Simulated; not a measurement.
**Bands of BeTe**

```xyz
2
Lattice="0.0000 2.7700 2.7700 2.7700 0.0000 2.7700 2.7700 2.7700 0.0000" Properties=species:S:1:pos:R:3 pbc="T T T"
Be    0.0000    0.0000    0.0000
Te    4.1550    4.1550    4.1550
```

Atom numbers follow the list: Be1, Te2.

The cell comes from COD entry 9008838, which wasn't checked; take it as a given geometry. It differs from other determinations.

No spin–orbit coupling, which matters for the heavy atoms here.

Method: DFT, r2SCAN, all-electron LAPW, scalar-relativistic.

Settings: a Γ-centred 11×11×11 k mesh, Fermi–Dirac smearing of 0.03 eV, basis error target 0.5 meV/atom, no spin polarisation.

Points in fractions of the reciprocal vectors of this cell: Γ (0, 0, 0), X (-0.5, -0.5, 0), U (-0.375, -0.375, 0.25), K (-0.375, 0, 0.375), L (0, 0, 0.5), W (-0.5, -0.25, 0.25). The path joins them by straight lines in the order Γ–X–U–K–Γ–L–W–X; legs that retrace an earlier one aren't tabulated. Energies are in eV from the top of the valence band.

Question: Metal or insulator at this level of theory?

Answer: An insulator or semiconductor: gap 2.22 eV, indirect from Γ to X (-0.5, -0.5, 0).

Question: Tabulate bands 11 to 16, counted from the lowest band of the run, along the path.

Answer: 
| k (1/Å) | point | band 11 | band 12 | band 13 | band 14 | band 15 | band 16 |
| --- | --- | --- | --- | --- | --- | --- | --- |
| 0.00 | Γ | -13.14 | 0.00 | 0.00 | 0.00 | 3.97 | 3.97 |
| 0.23 |  | -13.00 | -0.77 | -0.51 | -0.51 | 3.70 | 4.71 |
| 0.45 |  | -12.58 | -2.28 | -1.44 | -1.44 | 3.16 | 5.54 |
| 0.68 |  | -11.96 | -3.84 | -2.25 | -2.25 | 2.66 | 4.21 |
| 0.91 |  | -11.30 | -5.10 | -2.77 | -2.77 | 2.33 | 3.25 |
| 1.13 | X | -10.98 | -5.63 | -2.94 | -2.94 | 2.22 | 2.92 |
| 1.21 |  | -10.98 | -5.61 | -3.05 | -2.92 | 2.31 | 3.02 |
| 1.29 |  | -10.97 | -5.55 | -3.32 | -2.87 | 2.49 | 3.38 |
| 1.37 |  | -10.97 | -5.47 | -3.67 | -2.77 | 2.65 | 4.01 |
| 1.45 |  | -10.98 | -5.35 | -4.02 | -2.65 | 2.82 | 4.84 |
| 1.54 | U | -11.01 | -5.23 | -4.30 | -2.49 | 3.00 | 5.80 |
| 1.67 |  | -11.03 | -5.19 | -4.28 | -2.60 | 3.48 | 6.34 |
| 1.81 |  | -11.05 | -5.18 | -4.10 | -2.90 | 4.57 | 6.07 |
| 1.95 |  | -11.05 | -5.18 | -4.10 | -2.90 | 4.57 | 6.07 |
| 2.09 |  | -11.03 | -5.19 | -4.28 | -2.60 | 3.48 | 6.34 |
| 2.23 | K | -11.01 | -5.23 | -4.30 | -2.49 | 3.00 | 5.80 |
| 2.47 |  | -11.29 | -5.07 | -4.14 | -1.85 | 3.69 | 7.07 |
| 2.71 |  | -11.88 | -4.44 | -3.13 | -1.09 | 4.43 | 5.68 |
| 2.95 |  | -12.52 | -3.03 | -1.86 | -0.45 | 4.65 | 4.71 |
| 3.19 |  | -12.98 | -1.20 | -0.61 | -0.10 | 4.15 | 4.28 |
| 3.43 | Γ | -13.14 | 0.00 | 0.00 | 0.00 | 3.97 | 3.97 |
| 3.63 |  | -13.04 | -0.98 | -0.18 | -0.18 | 4.11 | 4.23 |
| 3.83 |  | -12.72 | -2.73 | -0.56 | -0.56 | 4.00 | 4.74 |
| 4.02 |  | -12.26 | -4.39 | -0.93 | -0.93 | 3.84 | 5.03 |
| 4.22 |  | -11.79 | -5.62 | -1.17 | -1.17 | 3.73 | 5.04 |
| 4.41 | L | -11.57 | -6.10 | -1.26 | -1.26 | 3.69 | 5.00 |
| 4.58 |  | -11.52 | -6.02 | -1.74 | -1.41 | 4.08 | 4.86 |
| 4.74 |  | -11.38 | -5.80 | -2.70 | -1.83 | 4.55 | 4.74 |
| 4.90 |  | -11.19 | -5.45 | -3.61 | -2.45 | 4.79 | 5.11 |
| 5.06 |  | -11.01 | -5.12 | -4.13 | -3.12 | 5.23 | 5.64 |
| 5.22 | W | -10.94 | -5.03 | -4.10 | -3.55 | 5.72 | 6.06 |
| 5.33 |  | -10.94 | -5.13 | -3.96 | -3.50 | 4.81 | 5.31 |
| 5.44 |  | -10.95 | -5.32 | -3.64 | -3.37 | 3.80 | 4.39 |
| 5.56 |  | -10.97 | -5.48 | -3.31 | -3.18 | 2.97 | 3.62 |
| 5.67 |  | -10.98 | -5.59 | -3.04 | -3.01 | 2.41 | 3.11 |
| 5.78 | X | -10.98 | -5.63 | -2.94 | -2.94 | 2.22 | 2.92 |

Kohn–Sham gaps of semilocal functionals usually fall short of measured ones.

Cost: the run behind this (2 atoms in its input) needed 15 s of wall time on one thread (processor not recorded). The program was a development build.
